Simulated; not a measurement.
# Elastic constants of LuN (Fm-3m), step by step

```
Lu N
1.0
     0.00000    2.35079    2.35079
     2.35079    0.00000    2.35079
     2.35079    2.35079    0.00000
Lu N
1 1
Cartesian
  0.0000 0.0000 0.0000
  2.3508 2.3508 2.3508
```

Conventional cell: a = 4.702 Å, b = 4.702 Å, c = 4.702 Å, α = 90.00°, β = 90.00°, γ = 90.00°. Lu (atom 1) is surrounded by 6 N at 2.35 Å. N (atom 2) has 6 Lu at 2.35 Å as nearest neighbours.

Unless marked otherwise, the numbers come from PBEsol, all-electron LAPW, scalar-relativistic. k mesh 18×18×18, Fermi-Dirac smearing of 0.100 eV, basis error target 1 meV/atom. The cell was relaxed by PAW under this functional, which moved its volume by -4 % from the database entry's.

The cell is cubic and carries a residual pressure of -0.01 GPa at this level. Each strain component that symmetry leaves independent is applied at ±0.003, the ions relax wherever a strain frees them, and the stress (tension positive, GPa) is read. Shears are engineering strains, γ = 2ε.

```json
{"strain": "xx", "size": "-0.003", "σxx": "-1.2028", "σyy": "-0.2213", "σzz": "-0.2213", "σyz": "0.0000", "σxz": "0.0000", "σxy": "0.0000"}
{"strain": "xx", "size": "+0.003", "σxx": "1.1792", "σyy": "0.2386", "σzz": "0.2386", "σyz": "0.0000", "σxz": "0.0000", "σxy": "0.0000"}
{"strain": "yz", "size": "-0.003", "σxx": "0.0106", "σyy": "0.0091", "σzz": "0.0091", "σyz": "-0.4445", "σxz": "0.0000", "σxy": "0.0000"}
{"strain": "yz", "size": "+0.003", "σxx": "0.0106", "σyy": "0.0091", "σzz": "0.0091", "σyz": "0.4445", "σxz": "0.0000", "σxy": "0.0000"}
```

A central difference gives one constant, for example C11 ≈ (1.1792 − (-1.2028))/(0.006) = 397.0 GPa; the program then imposes the crystal's symmetry on the whole matrix.

Question: What are the independent elastic constants?

Answer: C11 = 397.0, C12 = 76.6, C44 = 148.2 GPa.

Question: Do they meet the Born conditions?

Answer: C11 − C12 = 320.4, C11 + 2C12 = 550.3 and C44 = 148.2 GPa must all be positive, so the crystal is elastically stable; that says nothing yet of its phonons.

Question: What moduli does a random aggregate of grains have?

Answer: B = (C11 + 2C12)/3 = 183.4 GPa. G_V = (C11 − C12 + 3C44)/5 = 153.0 and G_R = 5(C11 − C12)C44/(4C44 + 3(C11 − C12)) = 152.8, so G_H = 152.9 GPa. Then E = 9BG/(3B + G) = 358.9 GPa, ν = (3B − 2G)/(6B + 2G) = 0.174 and B/G = 1.20, on the brittle side of Pugh's 1.75 (a rule of thumb).

Question: With the density of 12.078 g/cm³, how fast does sound travel, and what Debye temperature follows?

Answer: 

```
direction  slow (m/s)  middle (m/s)  fast (m/s)
    [100]        3503          3503        5733
    [110]        3503          3642        5646
    [111]        3596          3596        5616
```

The mean of v⁻³ over directions and branches gives v_m = 3916 m/s and θ_D = (ħ/k_B) v_m (6π²n)^(1/3) = 496 K, n being atoms per volume. Young's modulus spans 350 to 372 GPa over directions, and the universal anisotropy index is 0.01.

Question: How far do the constants move if PAW replaces LAPW in the same cell?

Answer: 

```tsv
constant	LAPW (GPa)	PAW (GPa)	difference
C11	397.0	398.4	1.4
C12	76.6	76.9	0.3
C44	148.2	148.3	0.1
```

Question: How do the constants change if the ions are clamped to the homogeneous strain?

Answer: None moves by more than 0.3 GPa: by symmetry a homogeneous strain puts no force on these sites.

Question: What happens at 10 GPa (cell relaxed there)?

Answer: The volume falls to 0.9519 of its value, and C11 = 491.9, C12 = 88.0, C44 = 152.8 GPa (slopes of the stress), in this structure whether or not another phase takes over.

Caveats: responses of metals move with mesh and smearing; the frozen-core PAW files of the compared runs were fitted under PBE, their cores solved anew for this functional.

Cost: 4 timed runs behind this (PBEsol elastic-constant; inputs of 2 atoms) needed 71 s to 8.2 min of wall time each, on one thread of Intel Xeon Platinum 8488C (Sapphire Rapids). Launch command: `dft run input.yaml --threads 1 --pin off --max-ram 2560MiB --backend cpu --events-out ev --progress --plain --runs-dir out`. The hosts were shared, so the times are rough. The program was a development build.
